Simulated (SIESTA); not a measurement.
## Li3ClO under changes of volume

One of the cells (11.940 Å³/atom); the others are scaled copies at fixed shape and fractional positions:

```
CELL_PARAMETERS angstrom
3.90834 0.00000 0.00000
0.00000 3.90834 0.00000
0.00000 0.00000 3.90834
ATOMIC_POSITIONS crystal
Cl 0.00000 0.00000 0.00000
O 0.50000 0.50000 0.50000
Li 0.50000 0.50000 0.00000
Li 0.50000 0.00000 0.50000
Li 0.00000 0.50000 0.50000
```

The cell comes from a database or a generator and needn't be the stable form of this composition.

| Property | Result |
| --- | --- |
| Program | SIESTA 5.4.2 |
| Functional | PBEsol |
| Potentials or basis | PseudoDojo 0.4 standard (PBEsol files) |
| Basis | DZP (energy shift 0.003 Ry; two zetas on semicore shells) |
| Grid cutoff | 800 Ry |
| Energy shift | 0.003 Ry |
| k mesh | 5 × 5 × 5 |
| Occupations | fermi-dirac, width 0.05 eV |
| Spin | no spin polarisation |

| volume (Å³/atom) | energy over the lowest point (meV/atom) | pressure (GPa) | gap on the mesh (eV) |
| --- | --- | --- | --- |
| 11.224 | ? | ? | ? |
| 11.462 | 0.00 | -0.2 | 5.08 |
| 11.701 | 1.10 | -1.3 | 4.94 |
| 11.940 | 3.69 | -2.2 | 4.80 |
| 12.179 | 7.70 | -3.1 | 4.68 |
| 12.418 | 13.00 | -4.0 | 4.56 |
| 12.656 | 19.44 | -4.7 | 4.44 |

**Question.** What does the run at 11.224 Å³/atom give?

**Answer.** Energy over the lowest point 0.62 meV/atom; pressure 1.1 GPa; gap on the mesh 5.23 eV.

Worked out: A Birch-Murnaghan fit of order 3 (a polynomial in V^(-2/3)) to the other rows has its minimum at 11.42 Å³/atom, just outside them, with B0 = V·E''(V) = 53 GPa and B' = 2.9. It gives 0.55 meV/atom at 11.224 Å³/atom, against the run's 0.62, and -dE/dV = 1.0 GPa, against 1.1. A straight line through the other rows of the gap, of slope -6.43 eV per unit of ln V, extrapolates to 5.21 eV, against the run's 5.23.

Energies are extrapolated to zero smearing.

Caveats: an odd mesh through Γ misses points on the zone boundary, where band edges often lie; the basis of atomic orbitals isn't converged, which shifts pressures, moduli and gaps.

Cost: 7 timed runs behind this (PBEsol single point; inputs of 5 atoms) needed 1.7 to 2.1 min of wall time each (median 1.9 min), on one thread of Arm Neoverse V1. Launch command of the longest: `siesta Li3ClO.fdf > Li3ClO.out 2>&1`. The hosts were shared with other jobs.
